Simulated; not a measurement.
# Calculated field gradients at the nuclei for CaPH3O4

The cell is an entry of the Crystallography Open Database (COD), ions relaxed with PBE at fixed cell.

Space group P2_1/c (No. 14); a = 7.7091, b = 6.7212, c = 7.9582 Å, β = 109.87°.

```
site  Wyckoff  site symmetry       x       y       z
  Ca       4e              1  0.3900  0.3719  0.1487
  H5       4e              1  0.1876  0.4457  0.7787
  H9       4e              1  0.8873  0.2720  0.5081
 H13       4e              1  0.0037  0.4188  0.8212
   P       4e              1  0.7250  0.3656  0.5108
 O21       4e              1  0.6762  0.5254  0.3610
 O25       4e              1  0.7662  0.4474  0.6998
 O29       4e              1  0.1395  0.4044  0.8737
 O33       4e              1  0.5668  0.2089  0.4579
```

One atom of each set is listed.

All values are calculated (DFT, r2SCAN, plane waves and PAW, scalar-relativistic, 500 eV cutoff, Γ-centred 3×4×3 k-points, Fermi–Dirac smearing 0.02 eV), not measured.

C_Q = eQV_zz/h, which is 24.18 MHz for Q = 1 b and V_zz = 10²¹ V/m²; η = (V_xx − V_yy)/V_zz. ν_Q = 3|C_Q|/[2I(2I − 1)].

43Ca: I = 7/2, Q = -40.80 mb; H-2: I = 1, Q = 2.858 mb; O-17: I = 5/2, Q = -25.58 mb. Q values from Pyykkö, Mol. Phys. 116, 1328 (2018).

| site | atoms | first shell | C_Q (MHz) | η | ν_Q (MHz) |
| --- | --- | --- | --- | --- | --- |
| Ca | 4 | 7 O at 2.32–2.61 Å | 2.06 | 0.28 | 0.147 |
| H5 | 4 | 1 O at 0.99 Å; also 1 O at 1.78 Å | 0.220 | 0.14 | 0.330 |
| H9 | 4 | 1 P at 1.41 Å | 0.114 | 0.02 | 0.172 |
| H13 | 4 | 1 O at 0.99 Å; also 1 O at 1.77 Å | 0.214 | 0.15 | 0.320 |
| O21 | 4 | 1 P at 1.55 Å; also 1 H at 1.78 Å, 2 Ca at 2.38–2.50 Å | -4.86 | 0.14 | 0.729 |
| O25 | 4 | 1 P at 1.53 Å; also 1 H at 1.77 Å, 1 Ca at 2.32 Å | -4.94 | 0.26 | 0.741 |
| O29 | 4 | 2 H at 0.99 Å, angle 105°; also 1 Ca at 2.39 Å | 8.79 | 0.72 | 1.32 |
| O33 | 4 | 1 P at 1.56 Å; also 3 Ca at 2.42–2.61 Å | -5.01 | 0.10 | 0.751 |

At H9, O21, O25 and O33 V_zz points along its bond to P (within 3°) in each case. At H5 and H13 V_zz points along its bond to O (within 2°) in each case. At O29 V_zz stands upright on the plane of its two bonds (within 1°).

P has no stable isotope with a ground-state quadrupole moment in the table, so these sites are left out.

The largest force is 0.6 eV/Å, so the atoms aren't at the calculated equilibrium and relaxing them would move these values. The lattice is static: at room temperature water may turn and average the couplings of its hydrogen. The entry's hydrogen positions were far off; the other atoms hardly move on relaxation.

The run took 76 s of wall time (76 s of CPU time) and 1.7 GiB at its peak, on 1 thread of Intel Xeon Platinum 8559C (Emerald Rapids) (x86_64; 48 cores open to the job, memory cap 3.0 GiB, no GPU), a shared host with a load of 0.4 a core.
